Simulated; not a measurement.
SnSb: energy less free atoms and pressure against volume scale

All results are calculated. Periodic Kohn-Sham DFT of a crystal at fixed atoms, scaled to volume_scale times the given cell; pressure positive in compression, energy less spherical unpolarised free atoms, largest_vzz the field gradient of largest size among the nuclei.

The cell before it is scaled or strained (space group Fm-3m, No. 225):
```
CELL_PARAMETERS angstrom
0.00000 3.06500 3.06500
3.06500 0.00000 3.06500
3.06500 3.06500 0.00000
ATOMIC_POSITIONS crystal
Sn 0.00000 0.00000 0.00000
Sb 0.50000 0.50000 0.50000
```

Settings of every row: method all-electron LAPW; functional PBE; relativity scalar; k mesh 9x9x9; filling fermi-dirac; smearing width 0.03 eV; basis error target 1 meV/atom; nucleus gaussian.

Atom start moment: 0 on all atoms.

Limits: no spin-orbit coupling on heavy atoms.

```csv
row,volume scale,V (Å³/atom),energy less free atoms (eV/atom),pressure (GPa)
1,0.95,27.354,-3.9298,4.892
2,0.975,28.073,?,?
3,1,28.793,-3.9585,1.639
4,1.025,29.513,-3.9627,0.278
5,1.05,30.233,-3.9613,-0.91
```

Question: what energy less free atoms and pressure should row 2 give?

Worked fit of energy less free atoms. Take u = (V_r/V)^(2/3) − 1 with V_r = 29.153 Å³ an atom, which is twice the finite (Eulerian) strain; such expansions in the strain, on which the Birch-Murnaghan equation of state is built, carry the rest volume and the bulk modulus. The shown rows have u = 0.04338, 0.00832, -0.00815, -0.02396. Least squares give energy less free atoms = −3.96136 + 0.2568 × u + 10.851 × u² eV/atom; a straight line predicts inner rows, each left out in turn, worse (root mean square 0.0075 against 7.1e-05 eV/atom). All shown rows lie on it to the printed digit. Its lowest point lies at u = -0.0118, or V = 29.68 Å³ an atom, and the curvature there gives the bulk modulus at fixed shape and fractions, B = (4/9)(1 + u)² E″(u)/V = 50.8 GPa. The withheld row has u = 0.02549, so the fit gives −3.96136 + 0.2568 × (0.02549) + 10.851 × (0.02549)² = -3.9478 eV/atom.

The calculation gave -3.9478 eV/atom. The fit meets it to the printed digit.

Worked fit of pressure. Take u = (V_r/V)^(2/3) − 1 with V_r = 29.153 Å³ an atom, which is twice the finite (Eulerian) strain; such expansions in the strain, on which the Birch-Murnaghan equation of state is built, carry the rest volume and the bulk modulus. The shown rows have u = 0.04338, 0.00832, -0.00815, -0.02396. Least squares give pressure = 0.938 + 82.165 × u + 207.3 × u² GPa; a straight line predicts inner rows, each left out in turn, worse (root mean square 0.14 against 0.0085 GPa). The rows lie off it by 0.000, 0.003, -0.004, 0.002. The pressure vanishes at u = -0.0118, or V = 29.68 Å³ an atom, and there the bulk modulus at fixed shape and fractions is B = −V dP/dV = (2/3)(1 + u) dP/du = 50.9 GPa. The withheld row has u = 0.02549, so the fit gives 0.938 + 82.165 × (0.02549) + 207.3 × (0.02549)² = 3.167 GPa.

The calculation gave 3.164 GPa. The fit lies 0.003 GPa (0.052 % of the column's range) above it; its largest miss of a shown row is 0.004 GPa.

Run times: 5 timed runs behind this (inputs of 2 atoms) took 7.2 to 20 s of wall time each (median 11 s), on one thread (processor not recorded). Launch command: `dft run input.yaml --threads 1 --pin off --max-ram 2048MiB --backend cpu --events-out ev --progress --plain --runs-dir out`. The program was a development build.
